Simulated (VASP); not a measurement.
Crystal: CaOsO3.

```
CELL_PARAMETERS angstrom
3.95216 0.00000 0.00000
0.00000 3.95216 0.00000
0.00000 0.00000 3.95216
ATOMIC_POSITIONS crystal
Ca 0.00000 0.00000 0.00000
Os 0.50000 0.50000 0.50000
O 0.50000 0.50000 0.00000
O 0.50000 0.00000 0.50000
O 0.00000 0.50000 0.50000
```

The cell comes from a database or a generator and needn't be the stable form of this composition.

Base run:

```yaml
Program: VASP 6.6.1
Functional: PBE
Potentials_or_basis: VASP PAW PBE potentials, release 64 (Ca_sv, Os, O)
Cutoff: 520 eV
k_mesh: 5 × 5 × 5
Occupations: methfessel-paxton, width 0.1 eV
Spin: no spin polarisation
```

Its results: band gap on the k mesh none (metal or under the smearing width); pressure -0.4 GPa.

Task: The run is repeated on the same cell with these changes: k mesh from 5 × 5 × 5 to 4 × 4 × 4; further incar settings from ALGO = Normal; EDIFF = 1e-07; NBANDS = 26 to ALGO = Normal; EDIFF = 1e-06; NBANDS = 26. What comes out?

Result: Band gap on the k mesh none (metal or under the smearing width); pressure -1.3 GPa.

Caveats: some runs use coarse meshes.

Cost: of two timed runs behind this (PBE single point; inputs of 5 atoms), the shorter took 17 s of wall time and the longer 19 s, on one MPI rank of Intel Xeon Platinum 8259CL (Skylake/Cascade Lake). Launch command: `mpirun -np 1 vasp_std > vasp.out`. The hosts were shared, so the times are rough.
